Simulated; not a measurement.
Set up this calculation, as the native input.

```yaml
Task: single point
Functional: PBEsol
Potentials_or_basis: built-in PAW
Cutoff: "420 eV (not typed: the program's choice for these potentials)"
k_mesh: 8 × 8 × 4
Occupations: fermi-dirac, width 0.05 eV
Spin: collinear spin, ferrimagnetic start
Starting_moments: "[7.0, -2.0, 4.0, 0.0, 0.0] μB"
```

EuMn2P2:

```
CELL_PARAMETERS angstrom
4.14300 0.00000 0.00000
-2.07150 3.58794 0.00000
0.00000 0.00000 7.03400
ATOMIC_POSITIONS crystal
Eu 0.00000 0.00000 0.00000
Mn 0.66667 0.33333 0.38000
Mn 0.33333 0.66667 0.62000
P 0.66667 0.33333 0.74000
P 0.33333 0.66667 0.26000
```

These files were run (other wordings do the same):

input.yaml

```yaml
crystal:
  lattice:
    - [4.143, 0.0, 0.0]
    - [-2.0715, 3.5879432479, 0.0]
    - [0.0, 0.0, 7.034]
  atoms:
    - { symbol: Eu, position: [0.0, 0.0, 0.0], spin: 7.0 }
    - { symbol: Mn, position: [0.6666666667, 0.3333333333, 0.38], spin: -2.0 }
    - { symbol: Mn, position: [0.3333333333, 0.6666666667, 0.62], spin: 4.0 }
    - { symbol: P, position: [0.6666666667, 0.3333333333, 0.74] }
    - { symbol: P, position: [0.3333333333, 0.6666666667, 0.26] }
hamiltonian:
  xc: pbesol
  pseudopotentials: { kind: paw }
magnetization:
  spin_polarized: true
kpoints:
  mp_grid: { grid: [8, 8, 4] }
scf:
  occupations: { method: fermi_dirac, width: 0.05 }
output:
  forces: true
  stress: true
  eigenvalues: true
```

Potentials or basis: built-in PAW.

Run with:

```console
$ dft run input.yaml --threads 2 --pin off --max-ram 5632MiB --backend cpu --events-out ev --progress --plain --runs-dir out
```

It gave:

```json
{"Pressure": "-9.8 GPa", "Largest force": "1.096 eV/Å", "Band gap on the k mesh": "none (metal or under the smearing width)", "Net moment": "6.86 μB per cell", "Absolute moment": "14.97 μB per cell", "Site moments": "Eu +6.65; Mn -3.61, +3.63; P -0.02 μB"}
```

Caveat: spin-orbit coupling is left out, which moves the levels of the heavy elements; without U or exact exchange the f levels are misplaced, which can close gaps and shift moments and volumes; the PAW data sets come from PBE, with cores solved anew for the run's functional, which leaves a small shift of forces and pressure; forces of over 1 eV/Å show positions far from the minimum, so gaps and moduli don't describe the material at rest.

It took 35 s on 2 threads of Arm Neoverse V1, on a shared host, peak memory 0.54 GiB.
